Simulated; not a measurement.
**ScHO₂: input, output and frames of a trajectory**

The calculation used DFT PBEsol, scalar-relativistic, plane waves, PAW. The runs took a 420 eV cutoff, a shifted (0.5, 0.5, 0.5 steps) 2×2×2 mesh and Fermi–Dirac smearing (0.02 eV). The mesh is coarse. No spin polarisation.

16 atoms, starting at 1.00 times the perfect crystal's volume (space group Cmc2_1, the cell as given, not relaxed at this level); constant energy, velocities drawn at 200 K, fixed cell; 30 steps of 2 fs. The run is short and not equilibrated. The time step is too long for these atoms, so the motion is inaccurate.

Self-consistency was reached.

It took 34 s on 4 threads of Intel(R) Xeon(R) Platinum 8259CL CPU @ 2.50GHz (Skylake/Cascade Lake), with other jobs on the host, peak memory 0.58 GiB.

Command:
```bash
dft run input.yaml --threads 4 --pin off --max-ram 5120MiB --backend cpu --events-out ev --progress --plain --runs-dir out
```

Input:
```yaml
crystal:
  lattice:
    - [3.25713702, 0.0, -4.03634474]
    - [3.25713702, 0.0, 4.03634474]
    - [-1.62856851, -6.45357057, 0.0]
  atoms:
    - { symbol: Sc, position: [0.787317265, 0.537039735, 0.648714] }
    - { symbol: Sc, position: [0.287317265, 0.037039735, 0.648714] }
    - { symbol: Sc, position: [0.212960265, 0.462682735, 0.351286] }
    - { symbol: Sc, position: [0.712960265, 0.962682735, 0.351286] }
    - { symbol: H, position: [0.20847649, 0.7754454, 0.96784378] }
    - { symbol: H, position: [0.70847649, 0.2754454, 0.96784378] }
    - { symbol: H, position: [0.9745546, 0.04152351, 0.03215622] }
    - { symbol: H, position: [0.4745546, 0.54152351, 0.03215622] }
    - { symbol: O, position: [0.98288885, 0.73200983, 0.42979736] }
    - { symbol: O, position: [0.48288885, 0.23200983, 0.42979736] }
    - { symbol: O, position: [0.01799017, 0.26711115, 0.57020264] }
    - { symbol: O, position: [0.51799017, 0.76711115, 0.57020264] }
    - { symbol: O, position: [0.09297233, 0.83776098, 0.86146662] }
    - { symbol: O, position: [0.59297233, 0.33776098, 0.86146662] }
    - { symbol: O, position: [0.91223902, 0.15702767, 0.13853338] }
    - { symbol: O, position: [0.41223902, 0.65702767, 0.13853338] }
basis:
  ecutwfc: 420
kpoints:
  mp_grid: { grid: [2, 2, 2], shift: [0.5, 0.5, 0.5] }
hamiltonian:
  xc: pbesol
scf:
  occupations: { method: fermi_dirac, width: 0.02 }
  lower_state_search: "off"
  convergence: { dr2_threshold: 1.0e-07 }
output:
  forces: true
  stress: true
md:
  timestep: 2.0
  n_steps: 30
  ensemble: nve
  temperature: 200.0
  initial_velocities: maxwell_boltzmann
  seed: 94883
```

Output (its end):
```
...
SCF converged after 7 iterations
Free energy (F): -13017.086632 eV
Harris-Foulkes:  -13017.086632 eV  (|F-HF|=5.59e-8)
Internal energy: -13017.086632 eV  (E = F + TS)
E sigma→0 (E₀):  -13017.086632 eV
Fermi energy:    7.343540 eV
--- Per-component energies (eV) ---
  E_band       = -854.835595
  E_kinetic    = 2507.633926
  E_local      = -7596.125377  (includes V_loc(G=0)·N_el)
  E_nonlocal   = 709.782166
  E_hartree    = 2792.693199
  E_xc         = -1038.860655
  E_vxc        = -1317.841076  (∫ρ·V_xc dr)
  E_paw        = -4944.234162  (= ΣΔE_a)
  E_vpaw       = -743.685969  (= ΣTr[D̂ρ^β])
  E_aug_tail   = 0.015442  (compensation charges beyond the density's cutoff)
  E_ewald      = -5448.789573
  E_core_change = 0.798403  (= ΣΔE_core)
  E_smearing   = -0.000000  (= −TS)
  E_closure    = 0.000000  (closes the sum)
  Σ components = -13017.086632   (vs F -13017.086632, Δ=0.00e0)
--- Forces (eV/Å), atoms counted from 1 ---
  atom   1  Sc    -0.64941212    -0.49147822    -0.25098799
  atom   2  Sc     0.49706964    -0.50011837    -0.95108096
  atom   3  Sc     0.22720209    -0.01331602    -0.43828366
  atom   4  Sc    -0.05333240    -0.31581782    -0.25413174
  atom   5  H     -0.04843108     0.63913666     0.95318245
  atom   6  H      0.07244801    -0.38587170    -0.57329091
  atom   7  H     -0.06567029    -0.60660365     0.29309678
  atom   8  H      0.45838873    -0.11143810     0.65646227
  atom   9  O     -0.37201125    -0.03047819    -0.10221570
  atom  10  O     -0.11842946     0.15420074     0.71165699
  atom  11  O     -0.03245200    -0.02558489     0.18584977
  atom  12  O      0.38423635    -0.06274176     0.44467451
  atom  13  O      0.30632968    -0.40938676    -0.55425782
  atom  14  O     -0.29251045     0.73051686     0.90533585
  atom  15  O      0.04753464     0.51414257    -0.35730647
  atom  16  O     -0.36096321     0.91484743    -0.66855613
  max |Σ_I F_I| component: 1.47e-4 eV/Å
--- Stress (GPa, compression-positive) ---
       -2.231621      -0.303438      -0.097049
       -0.303438      -2.287036       0.653729
       -0.097048       0.653729      -3.253694
  P = ⅓ Tr σ = -2.5908 GPa (-25.908 kbar)
--- MD trajectory: 30 steps, t = 0.0 → 60.0 fs ---
  final state: T = 71.7 K   F+E_penalty+E_count = -13017.08663208 eV   E_kin = 0.138987 eV
  conserved energy: peak-to-peak 1.464e-2 eV (9.152e-4 eV/atom) over 60.0 fs
```

Frames along the run (Å, eV/Å; dE is the potential energy from the first frame):

```xyz
16
Lattice="3.257 0.000 -4.036 3.257 0.000 4.036 -1.629 -6.454 0.000" Properties=species:S:1:pos:R:3:forces:R:3 pbc="T T T" time_fs=0.00 dE_eV=0.0000 T_K=200
Sc    3.257   -4.187   -1.010    0.000    0.155    0.004
Sc    0.000   -4.187   -1.010    0.000    0.155    0.004
Sc    1.629   -2.267    1.008    0.000   -0.155    0.004
Sc    4.886   -2.267    1.008    0.000   -0.155    0.004
H     1.629   -6.246    2.288    0.000   -0.361   -0.399
H     1.629   -6.246   -1.748    0.000   -0.361   -0.399
H     3.257   -0.208   -3.766    0.000    0.361   -0.399
H     3.257   -0.208    0.270    0.000    0.361   -0.399
O     4.886   -2.774   -1.013    0.000   -0.137   -0.011
O     1.629   -2.774   -1.013    0.000   -0.137   -0.011
O     0.000   -3.680    1.006    0.000    0.137   -0.011
O     3.257   -3.680    1.006    0.000    0.137   -0.011
O     1.629   -5.560    3.006    0.000    0.443    0.406
O     1.629   -5.560   -1.030    0.000    0.443    0.406
O     3.257   -0.894   -3.048    0.000   -0.443    0.406
O     3.257   -0.894    0.988    0.000   -0.443    0.406
16
Lattice="3.257 0.000 -4.036 3.257 0.000 4.036 -1.629 -6.454 0.000" Properties=species:S:1:pos:R:3:forces:R:3 pbc="T T T" time_fs=4.00 dE_eV=0.0832 T_K=163
Sc    3.258   -4.191   -1.003    0.125    0.388   -0.069
Sc    0.000   -4.194   -1.011   -0.088    0.397    0.172
Sc    1.632   -2.277    0.994   -0.016   -0.031    0.210
Sc    4.879   -2.260    1.014    0.040   -0.192   -0.048
H     1.621   -6.278    2.278    0.044    0.394    0.177
H     1.642   -6.257   -1.795   -0.076    0.682    0.736
H     3.255   -0.229   -3.836    0.053   -0.153    0.398
H     3.329   -0.121    0.242   -0.366   -0.928    0.605
O     4.868   -2.777   -0.997    0.171   -0.115   -0.263
O     1.633   -2.772   -1.008   -0.037   -0.159    0.131
O    -0.015   -3.678    1.023    0.185    0.062   -0.206
O     3.285   -3.671    1.023   -0.318    0.029   -0.114
O     1.643   -5.551    3.002   -0.155   -0.584   -0.301
O     1.623   -5.539   -1.027    0.194   -1.018   -0.759
O     3.259   -0.904   -3.067    0.018    0.435   -0.175
O     3.250   -0.883    0.963    0.226    0.792   -0.495
16
Lattice="3.257 0.000 -4.036 3.257 0.000 4.036 -1.629 -6.454 0.000" Properties=species:S:1:pos:R:3:forces:R:3 pbc="T T T" time_fs=10.00 dE_eV=0.1913 T_K=107
Sc    3.260   -4.195   -0.994    0.276    0.574   -0.131
Sc   -0.002   -4.202   -1.010   -0.186    0.660    0.411
Sc    1.636   -2.292    0.975   -0.242    0.190    0.560
Sc    4.870   -2.251    1.023    0.317   -0.148   -0.133
H     1.623   -6.242    2.287    0.020   -0.358   -0.529
H     1.644   -6.176   -1.755   -0.032   -0.813   -0.768
H     3.267   -0.278   -3.850    0.054    0.596   -0.358
H     3.344   -0.146    0.274   -0.210    0.777   -0.972
O     4.845   -2.783   -0.978    0.376   -0.097   -0.506
O     1.639   -2.773   -0.998   -0.066   -0.180    0.218
O    -0.033   -3.674    1.045    0.392   -0.027   -0.425
O     3.320   -3.657    1.047   -0.729   -0.098   -0.260
O     1.661   -5.546    2.993   -0.260    0.177    0.321
O     1.617   -5.521   -1.030    0.199    0.484    0.628
O     3.263   -0.914   -3.096    0.058   -0.474    0.630
O     3.242   -0.860    0.925    0.032   -1.264    1.314
16
Lattice="3.257 0.000 -4.036 3.257 0.000 4.036 -1.629 -6.454 0.000" Properties=species:S:1:pos:R:3:forces:R:3 pbc="T T T" time_fs=16.00 dE_eV=0.2411 T_K=80
Sc    3.265   -4.194   -0.985    0.414    0.639   -0.197
Sc   -0.004   -4.205   -1.006   -0.299    0.863    0.497
Sc    1.639   -2.305    0.961   -0.305    0.376    0.889
Sc    4.863   -2.243    1.032    0.410   -0.050   -0.281
H     1.635   -6.233    2.209    0.033    0.394    0.441
H     1.630   -6.201   -1.795   -0.004    0.432    0.522
H     3.295   -0.226   -3.874   -0.046   -0.412    0.531
H     3.265   -0.117    0.165   -0.126   -0.675    0.535
O     4.831   -2.792   -0.969    0.492   -0.056   -0.521
O     1.644   -2.778   -0.984   -0.065   -0.163    0.065
O    -0.044   -3.670    1.058    0.447   -0.116   -0.522
O     3.340   -3.645    1.066   -0.929   -0.249   -0.368
O     1.674   -5.545    2.984   -0.344   -0.836   -0.624
O     1.616   -5.504   -1.031    0.151   -1.208   -0.720
O     3.267   -0.926   -3.119    0.121    0.730   -0.191
O     3.237   -0.850    0.902    0.051    0.330   -0.057
16
Lattice="3.257 0.000 -4.036 3.257 0.000 4.036 -1.629 -6.454 0.000" Properties=species:S:1:pos:R:3:forces:R:3 pbc="T T T" time_fs=20.00 dE_eV=0.2822 T_K=61
Sc    3.270   -4.191   -0.980    0.368    0.492   -0.213
Sc   -0.008   -4.203   -1.002   -0.267    0.796    0.516
Sc    1.640   -2.312    0.955   -0.401    0.442    1.091
Sc    4.860   -2.238    1.036    0.509   -0.040   -0.345
H     1.649   -6.187    2.199   -0.041   -0.300   -0.172
H     1.618   -6.164   -1.752    0.066   -0.909   -0.966
H     3.308   -0.226   -3.830   -0.053    0.319   -0.406
H     3.179   -0.199    0.160    0.098    0.872   -0.858
O     4.827   -2.799   -0.970    0.515   -0.012   -0.420
O     1.646   -2.784   -0.973   -0.054   -0.128   -0.143
O    -0.045   -3.669    1.060    0.403   -0.094   -0.517
O     3.342   -3.640    1.074   -0.908   -0.239   -0.421
O     1.678   -5.551    2.974   -0.272    0.062    0.063
O     1.618   -5.505   -1.038    0.004    0.386    0.689
O     3.272   -0.928   -3.133    0.066   -0.284    0.682
O     3.234   -0.842    0.888   -0.034   -1.364    1.418
16
Lattice="3.257 0.000 -4.036 3.257 0.000 4.036 -1.629 -6.454 0.000" Properties=species:S:1:pos:R:3:forces:R:3 pbc="T T T" time_fs=24.00 dE_eV=0.2893 T_K=54
Sc    3.276   -4.186   -0.975    0.269    0.343   -0.244
Sc   -0.011   -4.199   -0.995   -0.196    0.684    0.429
Sc    1.639   -2.318    0.952   -0.277    0.504    1.192
Sc    4.859   -2.234    1.039    0.372   -0.073   -0.386
H     1.657   -6.179    2.169   -0.068   -0.260   -0.053
H     1.616   -6.214   -1.800    0.104    0.638    0.588
H     3.313   -0.194   -3.831   -0.089   -0.207   -0.082
H     3.112   -0.198    0.081    0.490   -0.327    0.809
O     4.827   -2.805   -0.975    0.500    0.045   -0.263
O     1.648   -2.790   -0.964   -0.049   -0.080   -0.382
O    -0.043   -3.669    1.058    0.312   -0.076   -0.454
O     3.335   -3.637    1.078   -0.769   -0.240   -0.453
O     1.680   -5.558    2.963   -0.245    0.029    0.039
O     1.619   -5.506   -1.042   -0.107   -1.303   -0.900
O     3.277   -0.932   -3.143    0.028    0.378    0.399
O     3.231   -0.843    0.884   -0.273   -0.056   -0.240
16
Lattice="3.257 0.000 -4.036 3.257 0.000 4.036 -1.629 -6.454 0.000" Properties=species:S:1:pos:R:3:forces:R:3 pbc="T T T" time_fs=30.00 dE_eV=0.2350 T_K=84
Sc    3.286   -4.177   -0.971    0.006    0.006   -0.294
Sc   -0.019   -4.188   -0.983   -0.002    0.253    0.230
Sc    1.636   -2.324    0.956   -0.358    0.534    1.081
Sc    4.859   -2.227    1.041    0.446   -0.228   -0.305
H     1.651   -6.206    2.153   -0.045    0.018    0.194
H     1.640   -6.177   -1.778    0.046   -0.839   -0.956
H     3.298   -0.214   -3.846   -0.011    0.104   -0.276
H     3.139   -0.235    0.123    0.172    0.873   -0.765
O     4.838   -2.814   -0.986    0.398    0.170    0.001
O     1.650   -2.801   -0.958   -0.049    0.006   -0.637
O    -0.034   -3.670    1.047    0.150    0.002   -0.263
O     3.312   -3.637    1.076   -0.417   -0.115   -0.457
O     1.678   -5.569    2.946   -0.259   -0.022   -0.137
O     1.620   -5.525   -1.060   -0.021    0.648    0.785
O     3.285   -0.930   -3.150   -0.134   -0.148    0.501
O     3.222   -0.849    0.878    0.078   -1.261    1.299
16
Lattice="3.257 0.000 -4.036 3.257 0.000 4.036 -1.629 -6.454 0.000" Properties=species:S:1:pos:R:3:forces:R:3 pbc="T T T" time_fs=36.00 dE_eV=0.1778 T_K=112
Sc    3.297   -4.168   -0.968   -0.311   -0.206   -0.333
Sc   -0.026   -4.175   -0.969    0.258   -0.139   -0.130
Sc    1.631   -2.325    0.968   -0.097    0.571    0.660
Sc    4.863   -2.222    1.041    0.189   -0.341   -0.154
H     1.628   -6.259    2.162    0.025    0.247    0.177
H     1.672   -6.219   -1.858   -0.141    0.538    0.668
H     3.276   -0.241   -3.918    0.091   -0.324    0.471
H     3.246   -0.147    0.115   -0.134   -0.690    0.662
O     4.856   -2.820   -0.998    0.216    0.251    0.213
O     1.650   -2.812   -0.966   -0.082    0.086   -0.662
O    -0.022   -3.671    1.029    0.011    0.033   -0.001
O     3.280   -3.640    1.064   -0.014   -0.092   -0.385
O     1.670   -5.579    2.928   -0.302   -0.204   -0.038
O     1.620   -5.545   -1.075    0.251   -0.728   -0.542
O     3.290   -0.928   -3.149   -0.289    0.549   -0.206
O     3.214   -0.871    0.887    0.329    0.448   -0.400
16
Lattice="3.257 0.000 -4.036 3.257 0.000 4.036 -1.629 -6.454 0.000" Properties=species:S:1:pos:R:3:forces:R:3 pbc="T T T" time_fs=40.00 dE_eV=0.1790 T_K=110
Sc    3.302   -4.163   -0.968   -0.506   -0.444   -0.353
Sc   -0.029   -4.167   -0.960    0.435   -0.491   -0.383
Sc    1.627   -2.323    0.980   -0.132    0.472    0.339
Sc    4.866   -2.220    1.040    0.254   -0.468   -0.054
H     1.614   -6.289    2.161    0.064    0.540    0.408
H     1.673   -6.187   -1.835   -0.050   -0.742   -0.772
H     3.277   -0.278   -3.928    0.087    0.095    0.201
H     3.303   -0.169    0.191   -0.280    0.139   -0.415
O     4.872   -2.820   -1.003    0.057    0.318    0.295
O     1.650   -2.818   -0.978   -0.100    0.184   -0.536
O    -0.014   -3.671    1.018   -0.042    0.104    0.179
O     3.258   -3.643    1.051    0.212   -0.017   -0.302
O     1.662   -5.586    2.918   -0.280   -0.299   -0.237
O     1.623   -5.564   -1.088    0.202    1.005    1.039
O     3.290   -0.923   -3.147   -0.330   -0.050   -0.025
O     3.212   -0.884    0.891    0.409   -0.346    0.616
16
Lattice="3.257 0.000 -4.036 3.257 0.000 4.036 -1.629 -6.454 0.000" Properties=species:S:1:pos:R:3:forces:R:3 pbc="T T T" time_fs=44.00 dE_eV=0.2063 T_K=98
Sc    3.306   -4.159   -0.968   -0.761   -0.592   -0.347
Sc   -0.031   -4.161   -0.953    0.675   -0.707   -0.650
Sc    1.622   -2.320    0.992    0.130    0.374    0.044
Sc    4.870   -2.220    1.039    0.002   -0.501   -0.004
H     1.608   -6.259    2.198   -0.016   -0.769   -0.973
H     1.664   -6.227   -1.881   -0.087    0.347    0.552
H     3.290   -0.295   -3.918    0.029    0.525   -0.324
H     3.318   -0.175    0.211   -0.325    0.081   -0.412
O     4.887   -2.818   -1.006   -0.100    0.311    0.319
O     1.648   -2.823   -0.996   -0.126    0.259   -0.336
O    -0.006   -3.671    1.008   -0.073    0.149    0.321
O     3.238   -3.646    1.035    0.376   -0.017   -0.179
O     1.651   -5.593    2.908   -0.102    1.191    1.273
O     1.628   -5.576   -1.095    0.236    0.081   -0.202
O     3.287   -0.919   -3.145   -0.290   -0.400    0.511
O     3.213   -0.900    0.900    0.430   -0.333    0.407
16
Lattice="3.257 0.000 -4.036 3.257 0.000 4.036 -1.629 -6.454 0.000" Properties=species:S:1:pos:R:3:forces:R:3 pbc="T T T" time_fs=50.00 dE_eV=0.2003 T_K=101
Sc    3.308   -4.157   -0.972   -0.738   -0.660   -0.335
Sc   -0.031   -4.156   -0.946    0.640   -0.766   -0.930
Sc    1.616   -2.313    1.011    0.107    0.217   -0.255
Sc    4.877   -2.222    1.037    0.064   -0.441   -0.072
H     1.603   -6.295    2.128    0.062    0.687    0.733
H     1.632   -6.231   -1.847    0.035   -0.526   -0.604
H     3.311   -0.241   -3.914   -0.127   -0.242    0.382
H     3.252   -0.209    0.171   -0.083   -0.363    0.205
O     4.909   -2.809   -1.004   -0.305    0.233    0.236
O     1.644   -2.825   -1.029   -0.133    0.276    0.053
O     0.005   -3.667    0.998   -0.078    0.102    0.419
O     3.215   -3.651    1.009    0.490   -0.050    0.046
O     1.632   -5.593    2.905    0.002   -0.349   -0.357
O     1.639   -5.591   -1.104   -0.007    0.946    1.112
O     3.278   -0.915   -3.138   -0.135    0.234   -0.364
O     3.224   -0.925    0.919    0.205    0.702   -0.269
16
Lattice="3.257 0.000 -4.036 3.257 0.000 4.036 -1.629 -6.454 0.000" Properties=species:S:1:pos:R:3:forces:R:3 pbc="T T T" time_fs=56.00 dE_eV=0.2217 T_K=87
Sc    3.303   -4.160   -0.978   -0.839   -0.647   -0.281
Sc   -0.024   -4.157   -0.946    0.711   -0.691   -1.024
Sc    1.611   -2.304    1.027    0.344    0.032   -0.384
Sc    4.883   -2.229    1.035   -0.176   -0.373   -0.183
H     1.614   -6.229    2.156    0.002   -0.590   -0.581
H     1.612   -6.278   -1.860    0.147    0.517    0.453
H     3.296   -0.204   -3.853   -0.128   -0.035   -0.189
H     3.154   -0.311    0.142    0.337    0.193    0.141
O     4.924   -2.795   -0.997   -0.384    0.080    0.047
O     1.636   -2.821   -1.060   -0.133    0.251    0.472
O     0.014   -3.661    0.998   -0.054    0.068    0.324
O     3.202   -3.657    0.984    0.454   -0.059    0.300
O     1.614   -5.591    2.905    0.207    1.038    1.052
O     1.650   -5.593   -1.100   -0.287   -0.043   -0.112
O     3.265   -0.910   -3.134   -0.012    0.017    0.204
O     3.238   -0.941    0.935   -0.190    0.243   -0.238
16
Lattice="3.257 0.000 -4.036 3.257 0.000 4.036 -1.629 -6.454 0.000" Properties=species:S:1:pos:R:3:forces:R:3 pbc="T T T" time_fs=60.00 dE_eV=0.2614 T_K=72
Sc    3.296   -4.165   -0.983   -0.649   -0.491   -0.251
Sc   -0.017   -4.160   -0.951    0.497   -0.500   -0.951
Sc    1.610   -2.298    1.037    0.227   -0.013   -0.438
Sc    4.887   -2.234    1.033   -0.053   -0.316   -0.254
H     1.622   -6.259    2.109   -0.048    0.639    0.953
H     1.622   -6.253   -1.826    0.072   -0.386   -0.573
H     3.264   -0.172   -3.856   -0.066   -0.607    0.293
H     3.143   -0.326    0.122    0.458   -0.111    0.656
O     4.930   -2.784   -0.992   -0.372   -0.030   -0.102
O     1.630   -2.815   -1.075   -0.118    0.154    0.712
O     0.019   -3.657    1.002   -0.032   -0.026    0.186
O     3.199   -3.662    0.970    0.384   -0.063    0.445
O     1.604   -5.580    2.915    0.306   -0.409   -0.554
O     1.654   -5.593   -1.096   -0.293    0.731    0.905
O     3.257   -0.907   -3.128    0.048    0.514   -0.357
O     3.246   -0.949    0.944   -0.361    0.915   -0.669
```